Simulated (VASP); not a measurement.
Here is a VASP 6.6.1 calculation.

POSCAR

```
InBi
1.0
    0.0000000000      3.3835383100      3.3835383100
    3.3835383100      0.0000000000      3.3835383100
    3.3835383100      3.3835383100      0.0000000000
Bi In
1 1
Direct
    0.7524040000      0.7358150000      0.7478980000
    0.0069620000      0.0105660000     -0.0132530000
```

Contents of INCAR.step1:

```
PREC = Accurate
ENCUT = 500
EDIFF = 1E-5
ISMEAR = 0
SIGMA = 0.1
LREAL = False
LASPH = True
NELM = 60
ALGO = Normal
ISIF = 2
LWAVE = True
LCHARG = False
NBANDS = 11
GGA = PE
```

INCAR.step2

```
PREC = Accurate
ENCUT = 500
EDIFF = 1E-6
ISMEAR = -5
SIGMA = 0.1
LREAL = False
LASPH = True
NELM = 60
ALGO = Normal
ISIF = 2
LWAVE = False
LCHARG = False
GGA = PE
LHFCALC = True
AEXX = 1.0
ALDAC = 0.0
AGGAC = 0.0
PRECFOCK = Fast
LORBIT = 10
NBANDS = 11
ISTART = 1
NEDOS = 1001
```

The input KPOINTS:

```
regular mesh
0
Gamma
  4 4 4
```

Potentials or basis: VASP PAW PBE potentials, release 64 (Bi, In).

Run with:

```console
$ cat potpaw_PBE.64/Bi/POTCAR potpaw_PBE.64/In/POTCAR > POTCAR
$ cp INCAR.step1 INCAR
$ mpirun -np 1 vasp_std > vasp.out
$ cp INCAR.step2 INCAR
$ mpirun -np 1 vasp_std > vasp.out
```

Q: Predict the largest force.

A: 0.789 eV/Å.

Q: Estimate the pressure.

A: -1.5 GPa.

Q: What does it give for the band gap on the k mesh?

A: 3.03 eV, direct.

States per cell in windows of 1 eV (zero at the valence-band top; states under -8 eV left out):
| from (eV) | total | Bi1_p | In2_p | In2_s | Bi1_s | In2_d | Bi1_d |
| --- | --- | --- | --- | --- | --- | --- | --- |
| -8.0 | 1.17 | 0.31 | 0.05 | 0.67 | 0.05 | 0.01 | 0.01 |
| -7.0 | 0.47 | 0.13 | 0.03 | 0.23 | 0.03 | 0.01 | 0.01 |
| -6.0 | 0.25 | 0.07 | 0.02 | 0.11 | 0.02 | 0.00 | 0.00 |
| -5.0 | 0.07 | 0.02 | 0.01 | 0.02 | 0.01 | 0.00 | 0.00 |
| -4.0 | 1.20 | 0.54 | 0.35 | 0.03 | 0.01 | 0.03 | 0.01 |
| -3.0 | 1.58 | 0.77 | 0.47 | 0.01 | 0.00 | 0.04 | 0.01 |
| -2.0 | 1.11 | 0.59 | 0.30 | 0.00 | 0.00 | 0.05 | 0.01 |
| -1.0 | 0.16 | 0.09 | 0.04 | 0.00 | 0.00 | 0.01 | 0.00 |
| 0.0 | 0.00 | 0.00 | 0.00 | 0.00 | 0.00 | 0.00 | 0.00 |
| 1.0 | 0.00 | 0.00 | 0.00 | 0.00 | 0.00 | 0.00 | 0.00 |
| 2.0 | 0.00 | 0.00 | 0.00 | 0.00 | 0.00 | 0.00 | 0.00 |
| 3.0 | 0.01 | 0.00 | 0.00 | 0.00 | 0.00 | 0.00 | 0.00 |
| 4.0 | 0.09 | 0.01 | 0.01 | 0.03 | 0.01 | 0.00 | 0.00 |
| 5.0 | 0.53 | 0.06 | 0.09 | 0.12 | 0.05 | 0.01 | 0.02 |
| 6.0 | 1.08 | 0.13 | 0.18 | 0.17 | 0.06 | 0.05 | 0.05 |
| 7.0 | 0.56 | 0.09 | 0.10 | 0.07 | 0.02 | 0.03 | 0.03 |

Caveat: the PAW data sets were made with another functional, which shifts forces and pressure a little; spin-orbit coupling is left out, which as a rule narrows the gap of such compounds by several tenths of an eV.

Timing: the VASP run behind this (2 atoms in its input) took 18 min (wall time) on one MPI rank of Intel Xeon Platinum 8488C (Sapphire Rapids). The host was shared, so the time is rough.
